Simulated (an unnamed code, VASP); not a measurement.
# Cr in VASP and in the unnamed code

```xyz
1
Lattice="-1.5140 1.5140 1.4059 1.5140 -1.5140 1.4059 1.5140 1.5140 -1.4059" Properties=species:S:1:pos:R:3 pbc="T T T"
Cr    0.0000    0.0000    0.0000
```

Change from the starting cell: strain +0.050 along x and y, -0.025 along z, atoms carried along.

Alike in both runs: task single point; functional PBEsol; k mesh 24 × 24 × 24; occupations gaussian, width 0.15 eV; no spin polarisation.

```csv
,VASP,unnamed code
version,VASP 6.6.1,unnamed code
potentials or method,"VASP PAW PBE potentials, release 64 (Cr_pv)","scalar-relativistic, plane waves, PAW"
plane-wave cutoff (eV),520,420
valence electrons in the cell,12,14
```

|  | VASP | unnamed code | unnamed code less VASP |
| --- | --- | --- | --- |
| gap on the k mesh at the Fermi level (eV) | none | none | - |
| pressure (GPa) | -29.6 | -29.3 | +0.27 |
| largest component of the traceless stress (GPa) | 13.10 | 13.23 | +0.127 |

A gap of «none» marks a metal or a gap that the smearing closes. The functional is the same, so the differences come from potentials, cutoffs and numerics. The two sets of potentials don't hold the same shells in valence.

Caveats: so large a pressure means that the cell lies far from this level's equilibrium, or that cutoff or potentials fall short (VASP); the potentials were made for another functional, which shifts forces and pressure (VASP); the run has no spin polarisation. Spin polarisation is off, so any magnetic state and its effect on volume and gap are missing.

Time and hardware:

|  | VASP | unnamed code |
| --- | --- | --- |
| wall time | not given | 8.7 s |
| run on | 1 core | 1 thread |
| processor | Intel Xeon Platinum 8488C (Sapphire Rapids) | Arm Neoverse V1 |
| launch command | `mpirun -np 1 vasp_std > vasp.out` | `dft run input.yaml --threads 1 --pin off --max-ram 2560MiB --backend cpu --events-out ev --progress --plain --runs-dir out` |

Each time is that of a single run on a shared host, so it is rough. A time includes anything else that the run computed. The unnamed code was a development build. These times show the scale of the cost.
